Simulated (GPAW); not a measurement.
The system is P2W.

```
CELL_PARAMETERS angstrom
1.58245 -5.57995 0.00000
1.58245 5.57995 0.00000
0.00000 0.00000 4.97320
ATOMIC_POSITIONS crystal
W 0.09314 0.90686 0.50000
W 0.90686 0.09314 0.00000
P 0.29800 0.70200 0.30030
P 0.70200 0.29800 0.80030
P 0.42990 0.57010 0.61670
P 0.57010 0.42990 0.11670
```

Base run:

* Program: GPAW 26.7.0
* Functional: LDA
* Potentials or basis: the program's PAW data sets (release 1.2.1) made for this functional
* Cutoff: 450 eV
* Basis: pw
* k mesh: 6 × 6 × 4
* Occupations: fermi-dirac, width 0.05 eV
* Spin: no spin polarisation

Its results: band gap on the k mesh none (metal or under the smearing width); pressure -5.2 GPa; largest force 0.273 eV/Å.

**Question.** The run is repeated on the same cell with these changes: functional from LDA to PBEsol; potentials or basis from the program's PAW data sets (release 1.2.1) made for this functional to PAW data sets generated in the run's folder for this functional. What comes out?

**Answer.** Band gap on the k mesh none (metal or under the smearing width); pressure -1.7 GPa; largest force 0.220 eV/Å.

Caveats: the cutoff is short for stress and forces, so pressures can be off by a GPa or more.

Not every run made on this cell is shown here.

Wall time of the runs with 6 atoms in the input: LDA single point, 58 s; PBEsol single point, 62 s. They ran on one thread of Intel Xeon 6975P-C (Granite Rapids). Each time covers all that its run computed. The hosts were shared with other jobs, which can slow a run.
